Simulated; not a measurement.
Crystal: TiRh.

```
CELL_PARAMETERS angstrom
2.98800 0.00000 0.00000
0.00000 2.98800 0.00000
0.00000 0.00000 3.35000
ATOMIC_POSITIONS crystal
Rh 0.00000 0.00000 0.00000
Ti 0.50000 0.50000 0.50000
```

| Item | Value |
| --- | --- |
| Program | unnamed code |
| Task | relaxation of cell and atoms |
| Functional | r2SCAN |
| Potentials or basis | all-electron LAPW, scalar-relativistic |
| Basis error allowed | 0.001 eV/atom |
| k mesh | 9 × 9 × 8 |
| Occupations | fermi-dirac, width 0.05 eV |
| Spin | no spin polarisation |

At the start: volume 14.95 Å³/atom.

Question: How do energy, volume and symmetry change on relaxing?

Answer: Over 5 steps the energy falls by 5.3 meV/atom and the volume is 14.73 Å³/atom (-1.5 %); space group P4/mmm (No. 123, to 0.05 Å).

Step by step:
```
step  energy change (eV)  largest force (eV/Å)  volume (Å³)
   1              0.0000                0.0000        29.91
   2             -0.0060                0.0000        29.00
   3             -0.0105                0.0000        29.44
   4             -0.0106                0.0000        29.45
   5             -0.0107                0.0000        29.45
```

Final structure:
```xyz
2
Lattice="2.9423 0.0000 0.0000 0.0000 2.9423 0.0000 0.0000 0.0000 3.4019" Properties=species:S:1:pos:R:3 pbc="T T T"
Rh    0.0000    0.0000    0.0000
Ti    1.4712    1.4712    1.7009
```

Cost: the r2SCAN cell relaxation behind this (2 atoms in its input) needed 90 s of wall time on one thread of Arm Neoverse V1, with a peak memory of 0.49 GiB. The command was `dft run input.yaml --threads 1 --pin off --max-ram 3072MiB --backend cpu --events-out ev --progress --plain --runs-dir out`. The host was shared with other jobs. The program was a development build.
